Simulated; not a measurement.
# KVF3: magnetic states

One table from this session's results is given with a row withheld; the runs are named, their logs left out.

Method: DFT PBE, scalar-relativistic, plane waves, PAW.

## The structure to begin with

The structure is cubic, space group Pm-3m (No. 221). The conventional cell has a = 4.131 Å, b = 4.131 Å, c = 4.131 Å, α = 90.00°, β = 90.00°, γ = 90.00°. K (site symmetry m-3m) is surrounded by 12 F at 2.92 Å. Around V (site symmetry m-3m) lie 6 F at 2.07 Å. F (site symmetry 4/mmm) is surrounded by 2 V at 2.07 Å and 4 K at 2.92 Å.

Coordinates:

```
CELL_PARAMETERS angstrom
4.13100 0.00000 0.00000
0.00000 4.13100 0.00000
0.00000 0.00000 4.13100
ATOMIC_POSITIONS crystal
K 0.00000 0.00000 0.00000
V 0.50000 0.50000 0.50000
F 0.50000 0.50000 0.00000
F 0.00000 0.50000 0.50000
F 0.50000 0.00000 0.50000
```

Source of the structure: the Crystallography Open Database. It is taken as it stands there.

The first run:

Contents of input.yaml:

```yaml
crystal:
  lattice:
    - [4.131, 0.0, 0.0]
    - [0.0, 4.131, 0.0]
    - [0.0, 0.0, 4.131]
  atoms:
    - { symbol: K, position: [0.0, 0.0, 0.0] }
    - { symbol: V, position: [0.5, 0.5, 0.5], spin: 2.0 }
    - { symbol: F, position: [0.5, 0.5, 0.0] }
    - { symbol: F, position: [0.0, 0.5, 0.5] }
    - { symbol: F, position: [0.5, 0.0, 0.5] }
basis:
  ecutwfc: 420
kpoints:
  mp_grid: { grid: [4, 4, 4] }
hamiltonian:
  xc: pbe
scf:
  occupations: { method: gaussian, width: 0.1 }
output:
  forces: true
  stress: true
  eigenvalues: true
  populations: true
magnetization:
  spin_polarized: true
```

The run is started by

```bash
$ dft run input.yaml --threads 1 --pin off --max-ram 2560MiB --backend cpu --events-out ev --progress --plain --runs-dir out
```

Among the steps run: A first look at the start; The base run, for reference; Magnetic start: no spin polarisation; Magnetic start: ferromagnetic; Start: large parallel starting moments; Start: antiferromagnetic, doubled cell, propagation vector (0, 0, 1/2); Start: antiferromagnetic, doubled cell, propagation vector (0, 1/2, 1/2); Magnetic start: antiferromagnetic, doubled cell, propagation vector (1/2, 1/2, 1/2); Start: small parallel starting moments.

One of the session's tables, all rows but one given; the rest of the session is left out.

It belongs to the step «Which state is lowest». 

```
                                                              start  energy above the lowest (meV/atom)  gap on the mesh (eV)
antiferromagnetic, doubled cell, propagation vector (1/2, 1/2, 1/2)                                0.00                  1.45
  antiferromagnetic, doubled cell, propagation vector (0, 1/2, 1/2)                                   ?                     ?
    antiferromagnetic, doubled cell, propagation vector (0, 0, 1/2)                                9.59                  0.86
                                                      ferromagnetic                                14.5                  0.81
                                    large parallel starting moments                                14.5                  0.81
                                    small parallel starting moments                                14.5                  0.81
                                                            no spin                                 318                 metal
```

**Question.** Estimate the row for antiferromagnetic, doubled cell, propagation vector (0, 1/2, 1/2).

The run gave: energy above the lowest (meV/atom): 4.78; gap on the mesh (eV): 1.18. In the column «energy above the lowest (meV/atom)» it lies between antiferromagnetic, doubled cell, propagation vector (1/2, 1/2, 1/2) (0.00) and antiferromagnetic, doubled cell, propagation vector (0, 0, 1/2) (9.59).

Limits of these values: Warnings in the runs' records: given moment on shells.

Timing: 9 of the runs behind this (PBE single point; inputs of 5 to 10 atoms) took 1.9 to 22 s of wall time each (median 6.3 s), on one thread of Intel Xeon 6975P-C (Granite Rapids). The hosts were shared with other jobs. The program was a development build.
